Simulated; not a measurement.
Relax this structure to zero stress and force, keeping its symmetry:

```
Ni O
1.0
     2.79878    0.00000    0.00000
    -1.39939    2.42382    0.00000
     0.00000    0.00000    4.61827
Ni O
1 2
Direct
  0.00000 0.00000 0.50000
  0.66667 0.33333 0.70604
  0.33333 0.66667 0.29396
```

Level of theory: DFT PBE+D3(BJ), scalar-relativistic, plane waves, PAW.

Settings: cutoff 420 eV, Γ-centred mesh 12×12×6 on the computed 3-atom cell, Gaussian smearing of 0.02 eV; no spin polarisation.

What does it relax to?

The volume goes down by 0.31 Å³/atom to 10.13 Å³/atom, and the energy falls by 2.0 meV/atom. Final structure:
Space group P-3m1 (No. 164). a = 2.814 Å, b = 2.814 Å, c = 4.432 Å, α = 90.00°, β = 90.00°, γ = 120.00°
```csv
atom,site,symmetry,x,y,z
Ni,1b,-3m.,0.0000,0.0000,0.5000
O,2d,3m.,0.6667,0.3333,0.7125
```

Run time: a run of the PBE+D3(BJ) cell relaxation behind this (3 atoms in its input) needed 86 s (wall time) on one thread of Intel Xeon at 2.5 GHz (Skylake/Cascade Lake), with a peak memory of 0.38 GiB. The host was shared, and the program was a development build.
